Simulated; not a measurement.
## Mn3SnN: reading a single point

```
CELL_PARAMETERS angstrom
4.10358 0.00000 0.00000
0.00000 4.10358 0.00000
0.00000 0.00000 4.10358
ATOMIC_POSITIONS crystal
Sn 0.00000 0.00000 0.00000
Mn 0.00000 0.50000 0.50000
Mn 0.50000 0.00000 0.50000
Mn 0.50000 0.50000 0.00000
N 0.50000 0.50000 0.50000
```

Single point with PBE, with U_eff = 3.53 eV on Mn d (all-electron-ortho-atomic projectors), non-collinear spin. Cutoff 420 eV, PAW datasets, 6×6×6 Γ-centred k mesh, fermi-dirac filling (width 0.1 eV).

Magnetic state (reached from a saved solution, and it need not be the lowest): Mn2 along (0.57, -0.09, -0.81), Mn3 along (-0.28, 0.91, 0.32), Mn4 along (-0.29, -0.82, 0.50).

Task: What happens at the Fermi level?

Result: It is a metal, with about 1.9 states/eV a cell as the mean within 0.25 eV of the Fermi level, mostly Mn d (45 %) and Sn p (33 %).

Task: Which element gives electrons and which takes them?

Result: Bader charges in e: Mn +0.83, Sn -0.83, N -1.66. In the mean Mn gives up most and N takes most.

Task: What does the stress say?

Result: The pressure is 16.6 GPa (compression positive), so with the atoms held at these fractions the cell would first expand.

Task: Give the spin moments.

Result: Mn2 4.12, Mn3 4.12, Mn4 4.12 μB of spin moment in Bader basins; net size 0.01 μB a cell.

Origin: a database entry at a rescaled volume. Caveats: another magnetic order, which this cell may not hold, can open a gap; atoms or cell far from equilibrium.

Cost: the run behind this (5 atoms in its input) took 1.9 min (wall time) on 2 threads (processor not recorded). The program was a development build.
